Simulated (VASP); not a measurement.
# SrGaSiH (P3m1) in VASP: a series of runs

Runs on SrGaSiH. Level: LDA. Tasks: single point.

Everything below comes from runs of VASP 6.6.1. Logs are shortened: lines on timing, memory, paths and dates and some standing lists are left out, and cuts for length are marked.

## Step 1: The cell of the first run

The structure is trigonal, space group P3m1 (No. 156). Conventional cell: a = 4.188 Å, b = 4.188 Å, c = 5.253 Å, α = 90.00°, β = 90.00°, γ = 120.00°. Around Sr (site symmetry 3m) lie 3 H at 2.47 Å. Ga (site symmetry 3m) is surrounded by 1 H at 1.86 Å. Around Si (site symmetry 3m) lie 3 Ga at 2.48 Å. H (site symmetry 3m) has 1 Ga at 1.86 Å as nearest neighbours.

## Step 2: Single point, LDA (strain +0.000 along x and y, +0.050 along z, atoms carried along)

The input, INCAR:

```
SYSTEM = SrGaSiH
ALGO = Fast ; EDIFF = 1E-7
ENCUT = 520 ; ISIF = 2
ISMEAR = 0 ; LASPH = .TRUE.
LCHARG = .TRUE. ; LELF = .TRUE.
LREAL = .FALSE. ; LVHAR = .TRUE.
LWAVE = .FALSE. ; NBANDS = 22
NELM = 100 ; PREC = Accurate
SIGMA = 0.03
```

The input, KPOINTS:

```
k-points
0
G
  9 9 8
  0 0 0
```

The input, POSCAR:

```
SrGaSiH
1.0
    4.1880995698      0.0000000000      0.0000000000
   -2.0940497849      3.6270006210      0.0000000000
    0.0000000000      0.0000000000      5.2526250000
Sr Ga Si H
1 1 1 1
Direct
    0.0000000000      0.0000000000      0.0000000000
    0.6666666667      0.3333333333      0.5494000000
    0.3333333333      0.6666666667      0.4444000000
    0.6666666667      0.3333333333      0.9031000000
```

Potentials or basis: VASP PAW LDA potentials, release 64 (Sr_sv, Ga_d, Si, H).

Run with:

```bash
cat potpaw_LDA.64/Sr_sv/POTCAR potpaw_LDA.64/Ga_d/POTCAR potpaw_LDA.64/Si/POTCAR potpaw_LDA.64/H/POTCAR > POTCAR
mpirun -np 1 vasp_std > vasp.out
```

OUTCAR:

```text
SYSTEM = SrGaSiH
   EDIFF = 1E-7
   ENCUT = 520
   ISIF = 2
   ISMEAR = 0
   LASPH = .TRUE.
   LREAL = .FALSE.
   NELM = 100
   PREC = Accurate

 ion  position               nearest neighbor table
   1  0.000  0.000  0.000-   4 2.47   4 2.47   4 2.47   3 3.36   3 3.36   3 3.36   2 3.38   2 3.38
                             2 3.38   2 3.76   2 3.76   2 3.76   3 3.79   3 3.79   3 3.79
   2  0.667  0.333  0.549-   4 1.86   3 2.48   3 2.48   3 2.48   1 3.38   1 3.38   1 3.38   1 3.76
                             1 3.76   1 3.76
   3  0.333  0.667  0.444-   2 2.48   2 2.48   2 2.48   1 3.36   1 3.36   1 3.36   1 3.79   1 3.79
                             1 3.79
   4  0.667  0.333  0.903-   2 1.86   1 2.47   1 2.47   1 2.47

  LATTYP: Found a hexagonal cell.
 ALAT       =     4.1880995698
 C/A-ratio  =     1.2541786346

  Lattice vectors:

 A1 = (   4.1880995698,   0.0000000000,   0.0000000000)
 A2 = (  -2.0940497849,   3.6270006210,   0.0000000000)
 A3 = (   0.0000000000,   0.0000000000,   5.2526250000)

Analysis of symmetry for initial positions (statically):
=====================================================================
 Subroutine PRICEL returns:
 Original cell was already a primitive cell.

 Routine SETGRP: Setting up the symmetry group for a
 hexagonal supercell.

 Subroutine GETGRP returns: Found  6 space group operations
 (whereof  6 operations were pure point group operations)
 out of a pool of 24 trial point group operations.

The static configuration has the point symmetry C_3v.

Analysis of symmetry for dynamics (positions and initial velocities):
=====================================================================
 Subroutine PRICEL returns:
 Original cell was already a primitive cell.

 Routine SETGRP: Setting up the symmetry group for a
 hexagonal supercell.

 Subroutine GETGRP returns: Found  6 space group operations
 (whereof  6 operations were pure point group operations)
 out of a pool of 24 trial point group operations.

The dynamic configuration has the point symmetry C_3v.

 Subroutine INISYM returns: Found  6 space group operations
 (whereof  6 operations are pure point group operations),
 and found     1 'primitive' translations

----------------------------------------------------------------------------------------

                                     Primitive cell

  volume of cell :      79.7886

  direct lattice vectors                    reciprocal lattice vectors
     4.188099570  0.000000000  0.000000000     0.238771783  0.137854953  0.000000000
    -2.094049785  3.627000621  0.000000000     0.000000000  0.275709906  0.000000000
     0.000000000  0.000000000  5.252625000     0.000000000  0.000000000  0.190381000

[... 93 lines left out ...]
   ISIF   =      2    stress and relaxation
   ISYM   =      2    0-nonsym 1-usesym 2-fastsym
   POTIM  = 0.5000    time-step for ionic-motion
   TEBEG  =    0.0;   TEEND  =   0.0 temperature during run
   PSTRESS=    0.0 pullay stress
   NELECT =      28.0000    total number of electrons
   NUPDOWN=      -1.0000    fix difference up-down
   EMIN   =  10.00;   EMAX   =-10.00  energy-range for DOS
   EFERMI =   0.00;   METHOD = LEGACY
   ISMEAR =     0;   SIGMA  =   0.03  broadening in eV -4-tet -1-fermi 0-gaus
   EFERMI_NEDOS =   21; number of points for ismear=-14 and -15
   IALGO  =     68    algorithm
   IMIX   =      4    mixing-type and parameters
     AMIX     =   0.40;   BMIX     =  1.00
     AMIX_MAG =   1.60;   BMIX_MAG =  1.00
  volume/ion in A,a.u.               =      19.95       134.61
  Fermi-wavevector in a.u.,A,eV,Ry     =   1.154730  2.182124 18.142031  1.333402
  Thomas-Fermi vector in A             =   2.291364
   LORBIT       =      0    0 simple, 1 ext, 2 COOP (PROOUT), +10 PAW based schemes
   GGA     = CA    functional components
   LHFCALC =     F    Hartree Fock is set to
   AEXX    =    0.0000 exact exchange contribution
   IVDW    =     0    specifies the selected vdW correction
   LEPSILON=     F    determine dielectric tensor
   LRPA    =     F    only Hartree local field effects (RPA)
 non-spin polarized calculation
 RMM-DIIS sequential band-by-band and
 Gauss-broadening in eV      SIGMA  =   0.03
  energy-cutoff  :      520.00
  volume of cell :       79.79
 maximum number of plane-waves:      2190
 NGX is ok and might be reduce to    32
   NGX = 15   NGY = 15   NGZ = 19

 number of electron      27.9999989 magnetization

 Free energy of the ion-electron system (eV)
  ---------------------------------------------------
  ext. energy  EPLUGINS =         0.00000000
  ---------------------------------------------------
  free energy    TOTEN  =       -16.72919948 eV

  energy without entropy =      -16.72919948  energy(sigma->0) =      -16.72919948

 E-fermi :   3.8734     XC(G=0):  -9.6762

 val. band max:        3.6588890321   @ k =   0.0000   0.0000   0.5000
 cond. band min:       4.2536146940   @ k =   0.4444  -0.0000   0.1250
 fundamental gap:      0.5947256619
 Fermi energy:         3.8733833812

 k-point     1 :       0.0000    0.0000    0.0000
  band No.  band energies     occupation
      1     -31.5685      2.00000
      2     -13.7628      2.00000
      3     -13.5892      2.00000
      4     -13.5892      2.00000
      5     -11.1965      2.00000
      6     -11.1391      2.00000
[... 589 lines left out ...]
     21       9.1864      0.00000
     22      10.3141      0.00000

 [... further k-points ...]

------------------------ aborting loop because EDIFF is reached ----------------------------------------

  FORCE on cell =-STRESS in cart. coord.  units (eV):
  Direction    XX          YY          ZZ          XY          YZ          ZX
  --------------------------------------------------------------------------------------
  -------------------------------------------------------------------------------------
  Total       -2.3622441     -2.3622441     -3.3548496     -0.0000000      0.0000000      0.0000000
  in kB      -47.4345004    -47.4345004    -67.3662870     -0.0000000      0.0000000      0.0000000
  external PRESSURE =     -54.0784293 kB  Pullay stress =       0.0000000 kB

 VOLUME and BASIS-vectors are now :
 -----------------------------------------------------------------------------
  energy-cutoff  :      520.00
  volume of cell :       79.79
      direct lattice vectors                 reciprocal lattice vectors
     4.188099570  0.000000000  0.000000000     0.238771783  0.137854953  0.000000000
    -2.094049785  3.627000621  0.000000000     0.000000000  0.275709906  0.000000000
     0.000000000  0.000000000  5.252625000     0.000000000  0.000000000  0.190381000

 POSITION                                       TOTAL-FORCE (eV/Angst)
 -----------------------------------------------------------------------------------
      0.00000      0.00000      0.00000         0.000000     -0.000000     -0.052547
      2.09405      1.20900      2.88579         0.000000     -0.000000      0.154178
     -0.00000      2.41800      2.33427        -0.000000      0.000000      0.124462
      2.09405      1.20900      4.74365         0.000000     -0.000000     -0.226093
 -----------------------------------------------------------------------------------
    total drift:                               -0.000000      0.000000     -0.000173

  FREE ENERGIE OF THE ION-ELECTRON SYSTEM (eV)
  ---------------------------------------------------
  free  energy   TOTEN  =       -16.7291994826 eV

  energy  without entropy=      -16.7291994826  energy(sigma->0) =      -16.72919948
```

Wall time 2 min (1 thread of Intel Xeon 6975P-C (Granite Rapids), shared host); peak memory 0.29 GiB.

Results:

* Free energy: -16.7292 eV
* Pressure: -5.4 GPa
* Largest force: 0.226 eV/Å
* Band gap on the k mesh: 0.59 eV, indirect (least direct gap 1.05 eV)

Forces in eV/Å, atoms in the order of the input:
```
Sr   0.000  0.000 -0.053
Ga   0.000  0.000  0.154
Si   0.000  0.000  0.124
H    0.000  0.000 -0.226
```

Stress tensor (GPa, compression positive):
```
-4.74  0.00  0.00
 0.00 -4.74  0.00
 0.00  0.00 -6.74
```

Levels at points of the mesh, in eV from the valence-band top:
```
           k point  band 12  band 13  band 14  band 15  band 16  band 17
(0.00, 0.00, 0.00)    -1.94    -0.37    -0.37     1.05     3.33     3.33
(0.00, 0.00, 0.50)    -0.04     0.00     0.00     1.05     2.01     2.01
```

Caveat: an odd mesh through Γ misses points on the zone boundary, where band edges often lie.

## Step 3: Single point, LDA (strain -0.050 along x and y, -0.025 along z, atoms carried along)

The input, INCAR:

```
  PREC = Accurate
  ENCUT = 520
  EDIFF = 1E-6
  ISMEAR = 0
  SIGMA = 0.03
  LREAL = F
  LASPH = T
  NELM = 100
  ALGO = Normal
  ISIF = 2
  LWAVE = F
  LCHARG = F
  GGA = CA
  NBANDS = 22
```

The input, KPOINTS:

```
regular mesh
0
Gamma
  9 9 8
```

The input, POSCAR:

```
SrGaSiH
1.0
    3.9786945913      0.0000000000      0.0000000000
   -1.9893472956      3.4456505900      0.0000000000
    0.0000000000      0.0000000000      4.8774375000
Sr Ga Si H
1 1 1 1
Direct
    0.0000000000      0.0000000000      0.0000000000
    0.6666666667      0.3333333333      0.5494000000
    0.3333333333      0.6666666667      0.4444000000
    0.6666666667      0.3333333333      0.9031000000
```

Potentials or basis: VASP PAW LDA potentials, release 64 (Sr_sv, Ga_d, Si, H).

Run with:

```bash
cat potpaw_LDA.64/Sr_sv/POTCAR potpaw_LDA.64/Ga_d/POTCAR potpaw_LDA.64/Si/POTCAR potpaw_LDA.64/H/POTCAR > POTCAR
mpirun -np 1 vasp_std > vasp.out
```

Run time: 45 s. Hardware: 1 thread of Intel Xeon 6975P-C (Granite Rapids), shared host; peak memory 0.26 GiB.

Results (log left out):

```
Free energy            : -16.8380 eV
Pressure               : 4.9 GPa
Largest force          : 0.100 eV/Å
Band gap on the k mesh : 0.43 eV, indirect (least direct gap 1.41 eV)
```

Forces in eV/Å, atoms in the order of the input:
```
Sr   0.000  0.000 -0.062
Ga   0.000  0.000 -0.032
Si   0.000  0.000 -0.007
H    0.000  0.000  0.100
```

Stress tensor (GPa, compression positive):
```
7.08 0.00 0.00
0.00 7.08 0.00
0.00 0.00 0.66
```

Levels at points of the mesh, in eV from the valence-band top:
| k point | band 10 | band 11 | band 12 | band 13 | band 14 | band 15 | band 16 | band 17 | band 18 | band 19 |
| --- | --- | --- | --- | --- | --- | --- | --- | --- | --- | --- |
| (0.00, 0.00, 0.00) | -10.77 | -4.69 | -2.00 | -0.61 | -0.61 | 1.48 | 3.48 | 3.48 | 4.37 | 4.37 |
| (0.00, 0.00, 0.50) | -10.00 | -6.58 | -0.07 | -0.07 | 0.00 | 1.82 | 1.82 | 2.03 | 2.85 | 2.85 |

Caveat: an odd mesh through Γ misses points on the zone boundary, where band edges often lie.

## Step 4: Single point, LDA (strain -0.050 along x and y, -0.050 along z, atoms carried along)

INCAR is that of step 3.

KPOINTS is that of step 3.

Edit POSCAR of step 3 so:

```diff
@@ -4,3 +4,3 @@
    -1.9893472956      3.4456505900      0.0000000000
-    0.0000000000      0.0000000000      4.8774375000
+    0.0000000000      0.0000000000      4.7523750000
 Sr Ga Si H
```

Run with:

```bash
cat potpaw_LDA.64/Sr_sv/POTCAR potpaw_LDA.64/Ga_d/POTCAR potpaw_LDA.64/Si/POTCAR potpaw_LDA.64/H/POTCAR > POTCAR
mpirun -np 1 vasp_std > vasp.out
```

Run time: 46 s. Hardware: 1 thread of Intel Xeon 6975P-C (Granite Rapids), shared host; peak memory 0.25 GiB.

It converged, with:

```yaml
Free_energy: -16.8154 eV
Pressure: 6.6 GPa
Largest_force: 0.308 eV/Å
Band_gap_on_the_k_mesh: 0.29 eV, indirect (least direct gap 1.33 eV)
```

Forces in eV/Å, atoms in the order of the input:
```
Sr   0.000  0.000 -0.057
Ga   0.000  0.000 -0.223
Si   0.000  0.000 -0.027
H    0.000  0.000  0.308
```

Stress tensor (GPa, compression positive):
```
8.14 0.00 0.00
0.00 8.14 0.00
0.00 0.00 3.57
```

Levels at points of the mesh, in eV from the valence-band top:
```csv
k point,band 11,band 12,band 13,band 14,band 15,band 16,band 17,band 18
"(0.00, 0.00, 0.00)",-4.76,-1.97,-0.85,-0.85,1.27,3.32,3.32,4.43
"(0.00, 0.00, 0.50)",-6.77,-0.25,-0.25,0.00,1.58,1.58,1.94,2.69
```

Caveat: an odd mesh through Γ misses points on the zone boundary, where band edges often lie.

## Step 5: Single point, LDA (strain -0.050 along x and y, +0.050 along z, atoms carried along)

The input, INCAR:

```
PREC = Accurate
ENCUT = 520
EDIFF = 1E-6
ISMEAR = 0
SIGMA = 0.03
LREAL = False
LASPH = True
NELM = 100
ALGO = Fast
ISIF = 2
LWAVE = False
LCHARG = True
LELF = True
LVHAR = True
NBANDS = 22
```

KPOINTS is that of step 4.

Edit POSCAR of step 4 so:

```diff
@@ -4,3 +4,3 @@
    -1.9893472956      3.4456505900      0.0000000000
-    0.0000000000      0.0000000000      4.7523750000
+    0.0000000000      0.0000000000      5.2526250000
 Sr Ga Si H
```

Run with:

```bash
cat potpaw_LDA.64/Sr_sv/POTCAR potpaw_LDA.64/Ga_d/POTCAR potpaw_LDA.64/Si/POTCAR potpaw_LDA.64/H/POTCAR > POTCAR
mpirun -np 1 vasp_std > vasp.out
```

Wall time 1.9 min (1 thread of Intel Xeon 6975P-C (Granite Rapids), shared host); peak memory 0.26 GiB.

It converged, with:

| Quantity | Value |
| --- | --- |
| Free energy | -16.7510 eV |
| Pressure | 1.3 GPa |
| Largest force | 0.225 eV/Å |
| Band gap on the k mesh | 0.23 eV, indirect (least direct gap 1.52 eV) |

Forces in eV/Å, atoms in the order of the input:
```
Sr   0.000  0.000 -0.058
Ga   0.000  0.000  0.194
Si   0.000  0.000  0.089
H    0.000  0.000 -0.225
```

Stress tensor (GPa, compression positive):
```
 4.72  0.00  0.00
 0.00  4.72  0.00
 0.00  0.00 -5.62
```

Levels at points of the mesh, in eV from the valence-band top:
```tsv
k point	band 10	band 11	band 12	band 13	band 14	band 15	band 16	band 17	band 18	band 19
(0.00, 0.00, 0.00)	-10.61	-4.93	-2.51	-0.39	-0.39	1.63	3.45	3.45	3.82	3.82
(0.00, 0.00, 0.50)	-10.09	-6.49	-0.56	0.00	0.00	1.86	2.02	2.02	2.64	2.84
```

Caveat: an odd mesh through Γ misses points on the zone boundary, where band edges often lie.

## Step 6: The runs side by side

| cell | gap on the mesh (eV) | pressure (GPa) | largest force (eV/Å) |
| --- | --- | --- | --- |
| strain +0.000 along x and y, +0.050 along z, atoms carried along | 0.59 | -5.4 | 0.23 |
| strain -0.050 along x and y, -0.025 along z, atoms carried along | 0.43 | 4.9 | 0.10 |
| strain -0.050 along x and y, -0.050 along z, atoms carried along | 0.29 | 6.6 | 0.31 |
| strain -0.050 along x and y, +0.050 along z, atoms carried along | 0.23 | 1.3 | 0.23 |

Alike in all rows: task single point; level LDA; potentials or basis VASP PAW LDA potentials, release 64 (Sr_sv, Ga_d, Si, H); no spin polarisation; k mesh 9 × 9 × 8; cutoff (eV) 520; smearing gaussian 0.03 eV.

Caveats: an odd mesh through Γ misses points on the zone boundary, where band edges often lie.

Absolute energies hang on the potentials; compare differences alone.
